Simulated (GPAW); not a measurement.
**K2S: single point with PBE**

K2S:

```
K S
1.0
     0.00000    3.70694    3.70694
     3.70694    0.00000    3.70694
     3.70694    3.70694    0.00000
K S
2 1
Direct
  0.25583 0.23884 0.25856
  0.74806 0.75261 0.75736
  0.99121 0.01335 0.00183
```

The cell is a database's computed one.

The cell isn't the ideal one: atoms moved at random, drawn with an rms of 0.05 Å.

* Program: GPAW 26.7.0
* Task: single point
* Functional: PBE
* Potentials or basis: GPAW PAW data sets (gpaw-data 1.2.1)
* Cutoff: 600 eV
* Basis: pw
* k mesh: 6 × 6 × 6
* Occupations: fermi-dirac, width 0.05 eV
* Spin: no spin polarisation
* Maxiter: 150

```json
{
  "Pressure": "0.4 GPa",
  "Largest force": "0.164 eV/Å",
  "Band gap on the k mesh": "2.37 eV, indirect (least direct gap 2.55 eV)"
}
```

Forces in eV/Å, atoms in the order of the input:
```
K    0.092 -0.100  0.038
K   -0.004 -0.032  0.006
S   -0.088  0.131 -0.043
```

Stress tensor (GPa, compression positive):
```
 0.39  0.02 -0.06
 0.02  0.38  0.08
-0.06  0.08  0.39
```

Levels at points of the mesh, in eV from the valence-band top:
| k point | band 8 | band 9 | band 10 | band 11 | band 12 | band 13 | band 14 | band 15 | band 16 | band 17 |
| --- | --- | --- | --- | --- | --- | --- | --- | --- | --- | --- |
| (0.00, 0.00, 0.00) | -12.59 | -9.62 | -0.20 | -0.20 | -0.18 | 2.37 | 5.46 | 5.46 | 7.38 | 7.43 |
| (0.00, 0.00, 0.50) | -12.70 | -9.42 | -0.62 | -0.07 | -0.06 | 4.70 | 4.99 | 5.75 | 5.84 | 7.48 |
| (0.00, 0.50, 0.00) | -12.70 | -9.43 | -0.62 | -0.08 | -0.08 | 4.72 | 5.03 | 5.79 | 5.82 | 7.61 |
| (0.00, 0.50, 0.50) | -12.52 | -9.38 | -0.74 | -0.01 | 0.00 | 3.51 | 5.28 | 6.56 | 6.59 | 7.54 |
| (0.50, 0.00, 0.00) | -12.69 | -9.42 | -0.62 | -0.06 | -0.06 | 4.68 | 4.98 | 5.76 | 5.83 | 7.45 |
| (0.50, 0.00, 0.50) | -12.53 | -9.38 | -0.74 | -0.01 | 0.00 | 3.51 | 5.28 | 6.56 | 6.59 | 7.54 |
| (0.50, 0.50, 0.00) | -12.52 | -9.38 | -0.74 | -0.01 | 0.00 | 3.51 | 5.28 | 6.55 | 6.59 | 7.55 |
| (0.50, 0.50, 0.50) | -12.69 | -9.42 | -0.62 | -0.06 | -0.06 | 4.69 | 4.98 | 5.75 | 5.84 | 7.46 |

It took 77 s on 1 thread of Intel(R) Xeon(R) 6975P-C (Granite Rapids) (shared host), peak memory 0.38 GiB.

A k mesh can miss the band edges.
